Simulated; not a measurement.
# Rh (P6_3/mmc): a series of runs

One crystal, Rh, is run at these levels: LDA; tasks: single point, equation of state.

Program: an electronic-structure code. These are calculated values, not measurements. Logs are shortened: lines on timing, memory, paths and dates and some standing lists are left out, and cuts for length are marked.

## 1. Starting point

It takes space group P6_3/mmc (No. 194, hexagonal). The conventional cell has a = 2.731 Å, b = 2.731 Å, c = 4.428 Å, α = 90.00°, β = 90.00°, γ = 120.00°. Around Rh (site symmetry -6m2) lie 12 Rh at 2.72 to 2.73 Å.

This isn't the form of Rh at room conditions, which is fcc.

## 2. Single point, LDA, 13.44 Å³/atom (volume scaled by 0.94)

Input file input.yaml:

```yaml
crystal:
  lattice:
    - [2.6752291329, 0.0, 0.0]
    - [-1.3376145665, 2.3168163901, 0.0]
    - [0.0, 0.0, 4.338086307]
  atoms:
    - { symbol: Rh, position: [0.3333333333, 0.6666666667, 0.25] }
    - { symbol: Rh, position: [0.6666666667, 0.3333333333, 0.75] }
kpoints:
  mp_grid: { grid: [11, 11, 6] }
scf:
  occupations: { method: fermi_dirac, width: 0.05 }
hamiltonian:
  xc: lda
  pseudopotentials: { kind: all_electron, lapw: { basis_error: 0.001 } }
output:
  forces: true
  stress: true
  eigenvalues: true
```

Potentials or basis: all-electron LAPW, scalar-relativistic.

Launch:

```
dft run input.yaml --threads 1 --pin off --max-ram 3072MiB --backend cpu --events-out ev --progress --plain --runs-dir out
```

Output:

```text
Warning: RAYON_NUM_THREADS=1 ignored (pool sized by the plan → 1); use --threads N
LAPW: plane waves up to 8.611 Å⁻¹, error target 1.0e-3 eV per atom; small_component_spin mean_spin; Rh in spheres of 1.331 Å, 27 of its electrons in bands, Dirac shells [] (how accurate: hamiltonian.pseudopotentials.lapw.basis_error, Limitations)
Engine: dft, aarch64-unknown-linux-gnu
Pseudopotentials: kind: all_electron
Pseudopotential: Rh, LAPW, valence charge 27, lapw/all_electron/scalar/gaussian/Rh, Koelling and Harmon's equation, gaussian nucleus
Functional definition: SPW92
  exchange = slater_x
  correlation = pw_c
Crystal: 2 atoms, lattice volume = 26.888 Å³
Basis set: ecut = 282.49202158740405 eV, 287 PW (Γ), exchange–correlation at level 2
Bands: 33, of which v1, the nominal top of the filled ones, is band 27 counted from 1 (26 counted from 0)
Symmetry: 24 space group operations
Space group: P63/mmc (ITA 194), of the structure as read, at distance tolerance 3.0e-5 Å
k-points: 64 of 726
Non-local potential: Rh, projectors of the file, none
Initial density: superposition of atomic densities (chi_scale 0.1, normalization cell)
Initial wavefunctions: plane waves of lowest kinetic energy (no species holds an atomic orbital)
Functional: x = slater, c = lda
iter 1 solved again at ethr=3.58e-4 eV; its pass at ethr=1.00e-1 eV (dr2=1.93e-1 eV) is discarded
SCF iter   1: F=—  HF=-260127.353839 eV  |F-HF|=—  |Δ(HF+E_count)|=         —  Δρ=3.93e-2  dr2=1.95e-1  ethr=3.58e-4  ⟨swp⟩=2.8  Hψ=13726  notcnv=0
preconditioner: auto → Kerker (q_TF=auto, 3.065 Å⁻¹)  [metal: Δε(μ)=0.006 eV  Ē_g=10.722 eV  σ=0.050 eV  W_gap=0.03  n_scr=10 (ndim 8)  ℏωp=30.4 eV  f_vac=0.000  D(μ)=3.53/eV (n_scr^D=42)]
iter 2 solved again at ethr=1.33e-5 eV; its pass at ethr=3.58e-4 eV (dr2=7.16e-3 eV) is discarded
SCF iter   2: F=—  HF=-260126.407267 eV  |F-HF|=—  |Δ(HF+E_count)|=   9.47e-1  Δρ=5.92e-3  dr2=7.16e-3  ethr=1.33e-5  ⟨swp⟩=2.0  Hψ=10946  notcnv=0
SCF iter   3: F=—  HF=-260126.319824 eV  |F-HF|=—  |Δ(HF+E_count)|=   8.74e-2  Δρ=8.31e-3  dr2=1.23e-2  ethr=1.33e-5  ⟨swp⟩=2.5  Hψ=6361  notcnv=0
SCF iter   4: F=—  HF=-260126.313553 eV  |F-HF|=—  |Δ(HF+E_count)|=   6.27e-3  Δρ=3.27e-3  dr2=2.52e-3  ethr=1.33e-5  ⟨swp⟩=2.0  Hψ=6147  notcnv=0
SCF iter   5: F=—  HF=-260126.313702 eV  |F-HF|=—  |Δ(HF+E_count)|=   1.50e-4  Δρ=8.77e-4  dr2=2.05e-4  ethr=4.66e-6  ⟨swp⟩=2.0  Hψ=6124  notcnv=0
SCF iter   6: F=—  HF=-260126.313709 eV  |F-HF|=—  |Δ(HF+E_count)|=   6.76e-6  Δρ=1.57e-4  dr2=5.05e-6  ethr=3.80e-7  ⟨swp⟩=2.0  Hψ=6151  notcnv=0
SCF iter   7: F=—  HF=-260126.313708 eV  |F-HF|=—  |Δ(HF+E_count)|=   1.21e-6  Δρ=2.65e-5  dr2=1.97e-7  ethr=9.35e-9  ⟨swp⟩=2.0  Hψ=6151  notcnv=0
SCF iter   8: F=-260126.313708 eV  HF=-260126.313708 eV  |F-HF|=1.14e-8  |Δ(HF+E_count)|=   9.54e-8  Δρ=6.79e-6  dr2=1.15e-8  ethr=3.64e-10  ⟨swp⟩=2.0  Hψ=6153  notcnv=0
SCF 1 converged in 8 iterations: F = -260126.313708 eV  dr2 = 1.15e-8
SCF converged after 8 iterations
Free energy (F): -260126.313708 eV
Harris-Foulkes:  -260126.313708 eV  (|F-HF|=1.14e-8)
Internal energy: -260126.286547 eV  (E = F + TS)
E sigma→0 (E₀):  -260126.300127 eV
Entropy (-TS):   -0.027161 eV (-13.580 meV/atom)
Fermi energy:    25.058194 eV
--- Per-component energies (eV) ---
  E_band       = -5526.550901
  E_kinetic    = 270903.939570
  E_xc         = -7309.893516
  E_electrostatic = -523720.332600  (all electrons and nuclei)
  E_smearing   = -0.027161  (= −TS)
  E_closure    = -0.000000  (closes the sum)
  E_atoms      = -260108.953288  (free atoms, spherical and without spin; not in F)
  Σ components = -260126.313708   (vs F -260126.313708, Δ=0.00e0)
  Basis errors (estimates in eV, not in F): energy 2.0e-4 per atom: plane waves 1.9e-4 (9.6e-5 summed), levels above the bands 4.4e-99, relativity 4.9e-9, radial functions 1.1e-5, core shells 4.3e-7; eigenvalues (radial functions only) 4.2e-6; not estimated: angular momenta, meshes, grids; target (lapw.basis_error) 1.0e-3; muffin-tin radii Rh 1.331 Å
--- Forces (eV/Å), atoms counted from 1 ---
  atom   1  Rh     0.00000000    -0.00000000     0.00000000
  atom   2  Rh     0.00000000     0.00000000     0.00000000
  max |Σ_I F_I| component: 6.94e-18 eV/Å
--- Stress (GPa, compression-positive) ---
       -3.420396      -0.000000       0.000000
       -0.000000      -3.420396       0.000000
        0.000000       0.000000      -4.655203
  P = ⅓ Tr σ = -3.8320 GPa (-38.320 kbar)
--- Band table (eV; the first three rows and the last of 64) ---
  k-point 0: bands = ["-272.1467", "-272.1467", "-272.1383", "-272.1383", "-272.1383", "-272.1383", "-272.1340", "-272.1340", "-272.1340", "-272.1340", "-53.8001", "-53.6701", "-22.1175", "-21.4065", "-21.4065", "-21.3007", "-21.2915", "-21.2915", "16.7410", "18.5997", "21.7975", "21.8899", "21.8899", "22.4341", "22.4341", "23.0881", "23.0881", "25.2139", "25.2139", "25.6786", "33.7913", "40.7727", "42.8690"]
  k-point 1: bands = ["-272.1467", "-272.1467", "-272.1383", "-272.1383", "-272.1383", "-272.1383", "-272.1340", "-272.1340", "-272.1340", "-272.1340", "-53.7915", "-53.6789", "-22.0646", "-21.3989", "-21.3989", "-21.3573", "-21.2993", "-21.2993", "17.0273", "18.6750", "21.6868", "21.7856", "21.7856", "22.3050", "22.3050", "23.3865", "23.3865", "24.6957", "25.1935", "25.1935", "35.1154", "40.3070", "42.9098"]
  k-point 2: bands = ["-272.1467", "-272.1467", "-272.1383", "-272.1383", "-272.1383", "-272.1383", "-272.1340", "-272.1340", "-272.1340", "-272.1340", "-53.7679", "-53.7029", "-21.9187", "-21.5105", "-21.3779", "-21.3779", "-21.3204", "-21.3204", "17.7878", "18.8016", "21.4845", "21.6973", "21.6973", "22.0262", "22.0262", "22.9170", "24.0012", "24.0012", "25.0318", "25.0318", "37.8754", "39.9467", "41.8535"]
  k-point 63: bands = ["-272.1467", "-272.1467", "-272.1383", "-272.1383", "-272.1383", "-272.1383", "-272.1340", "-272.1340", "-272.1340", "-272.1340", "-53.6446", "-53.6446", "-21.9549", "-21.9549", "-21.7425", "-21.7425", "-21.4472", "-21.4472", "19.8349", "19.8349", "20.6759", "20.6759", "21.7829", "21.7829", "23.2113", "23.2113", "25.3257", "25.3257", "32.0013", "32.0013", "34.9146", "34.9146", "36.2628"]
```

Wall time 16 s (1 thread of Arm Neoverse V2, shared host); peak memory 0.36 GiB.

What came out:

```yaml
Free_energy: -260126.3137 eV
Pressure: -3.8 GPa
Band_gap_on_the_k_mesh: none (metal or under the smearing width)
```

## 3. Single point, LDA, 13.73 Å³/atom (volume scaled by 0.96)

input.yaml: that of step 2 with these lines changed.

```diff
@@ -2,5 +2,5 @@
   lattice:
-    - [2.6752291329, 0.0, 0.0]
-    - [-1.3376145665, 2.3168163901, 0.0]
-    - [0.0, 0.0, 4.338086307]
+    - [2.6940693954, 0.0, 0.0]
+    - [-1.3470346977, 2.3331325361, 0.0]
+    - [0.0, 0.0, 4.3686372171]
   atoms:
```

Potentials or basis: all-electron LAPW, scalar-relativistic.

Launch:

```
dft run input.yaml --threads 1 --pin off --max-ram 3072MiB --backend cpu --events-out ev --progress --plain --runs-dir out
```

Wall time 16 s (1 thread of Arm Neoverse V2, shared host); peak memory 0.36 GiB.

The run converged. Its results:

| Item | Value |
| --- | --- |
| Free energy | -260126.2893 eV |
| Pressure | -9.7 GPa |
| Band gap on the k mesh | none (metal or under the smearing width) |

## 4. Single point, LDA, 14.02 Å³/atom (volume scaled by 0.98)

input.yaml: that of step 3 with these lines changed.

```diff
@@ -2,5 +2,5 @@
   lattice:
-    - [2.6940693954, 0.0, 0.0]
-    - [-1.3470346977, 2.3331325361, 0.0]
-    - [0.0, 0.0, 4.3686372171]
+    - [2.7126497715, 0.0, 0.0]
+    - [-1.3563248858, 2.3492236138, 0.0]
+    - [0.0, 0.0, 4.3987667018]
   atoms:
```

Launch:

```
dft run input.yaml --threads 1 --pin off --max-ram 3072MiB --backend cpu --events-out ev --progress --plain --runs-dir out
```

It took 17 s on 1 thread of Arm Neoverse V2, shared host; peak memory 0.36 GiB.

Results (log left out):

| Quantity | Value |
| --- | --- |
| Free energy | -260126.2452 eV |
| Pressure | -14.9 GPa |
| Band gap on the k mesh | none (metal or under the smearing width) |

## 5. Single point, LDA, 14.30 Å³/atom

input.yaml: that of step 4 with these lines changed.

```diff
@@ -2,5 +2,5 @@
   lattice:
-    - [2.7126497715, 0.0, 0.0]
-    - [-1.3563248858, 2.3492236138, 0.0]
-    - [0.0, 0.0, 4.3987667018]
+    - [2.7309790422, 0.0, 0.0]
+    - [-1.3654895211, 2.3650972278, 0.0]
+    - [0.0, 0.0, 4.428489]
   atoms:
```

Launch:

```
dft run input.yaml --threads 1 --pin off --max-ram 3072MiB --backend cpu --events-out ev --progress --plain --runs-dir out
```

Wall time 16 s (1 thread of Arm Neoverse V2, shared host); peak memory 0.36 GiB.

The run converged. Its results:

* Free energy: -260126.1838 eV
* Pressure: -19.4 GPa
* Band gap on the k mesh: none (metal or under the smearing width)

## 6. Single point, LDA, 14.59 Å³/atom (volume scaled by 1.02)

input.yaml: that of step 5 with these lines changed.

```diff
@@ -2,5 +2,5 @@
   lattice:
-    - [2.7309790422, 0.0, 0.0]
-    - [-1.3654895211, 2.3650972278, 0.0]
-    - [0.0, 0.0, 4.428489]
+    - [2.7490655232, 0.0, 0.0]
+    - [-1.3745327616, 2.3807605798, 0.0]
+    - [0.0, 0.0, 4.4578175964]
   atoms:
```

Potentials or basis: all-electron LAPW, scalar-relativistic.

Launch:

```
dft run input.yaml --threads 1 --pin off --max-ram 3072MiB --backend cpu --events-out ev --progress --plain --runs-dir out
```

It took 16 s on 1 thread of Arm Neoverse V2, shared host; peak memory 0.36 GiB.

The run converged. Its results:

```yaml
Free_energy: -260126.1074 eV
Pressure: -23.3 GPa
Band_gap_on_the_k_mesh: none (metal or under the smearing width)
```

## 7. Single point, LDA, 14.87 Å³/atom (volume scaled by 1.04)

input.yaml: that of step 6 with these lines changed.

```diff
@@ -2,5 +2,5 @@
   lattice:
-    - [2.7490655232, 0.0, 0.0]
-    - [-1.3745327616, 2.3807605798, 0.0]
-    - [0.0, 0.0, 4.4578175964]
+    - [2.7669170982, 0.0, 0.0]
+    - [-1.3834585491, 2.3962204973, 0.0]
+    - [0.0, 0.0, 4.4867652751]
   atoms:
```

Launch:

```
dft run input.yaml --threads 1 --pin off --max-ram 3072MiB --backend cpu --events-out ev --progress --plain --runs-dir out
```

Run time: 16 s. Hardware: 1 thread of Arm Neoverse V2, shared host; peak memory 0.36 GiB.

Results (log left out):

```yaml
Free_energy: -260126.0179 eV
Pressure: -26.7 GPa
Band_gap_on_the_k_mesh: none (metal or under the smearing width)
```

## 8. Single point, LDA, 15.16 Å³/atom (volume scaled by 1.06)

input.yaml: that of step 7 with these lines changed.

```diff
@@ -2,5 +2,5 @@
   lattice:
-    - [2.7669170982, 0.0, 0.0]
-    - [-1.3834585491, 2.3962204973, 0.0]
-    - [0.0, 0.0, 4.4867652751]
+    - [2.7845412492, 0.0, 0.0]
+    - [-1.3922706246, 2.4114834597, 0.0]
+    - [0.0, 0.0, 4.5153441684]
   atoms:
```

Launch:

```
dft run input.yaml --threads 1 --pin off --max-ram 3072MiB --backend cpu --events-out ev --progress --plain --runs-dir out
```

Run time: 16 s. Hardware: 1 thread of Arm Neoverse V2, shared host; peak memory 0.35 GiB.

Results (log left out):

```
Free energy            : -260125.9169 eV
Pressure               : -29.7 GPa
Band gap on the k mesh : none (metal or under the smearing width)
```

## 9. Equation of state, LDA

Potentials or basis: all-electron LAPW, scalar-relativistic.

No new run: the results of the series are fitted here.

What came out:

```
Equilibrium volume                        : 13.28 Å³/atom (rough: see the caveat)
Bulk modulus at fixed shape and positions : 316 GPa (rough)
```

Energy against volume, from the lowest point:
```csv
volume (Å³/atom),energy (meV/atom)
13.444,0.00
13.730,12.21
14.016,34.27
14.302,64.94
14.588,103.14
14.874,147.91
15.160,198.39
```

Caveat: the minimum lies near or beyond the end of the volumes run; the cell was scaled at fixed shape and fractional positions, which overstates the stiffness of a crystal with free parameters, most of all of layers and chains.
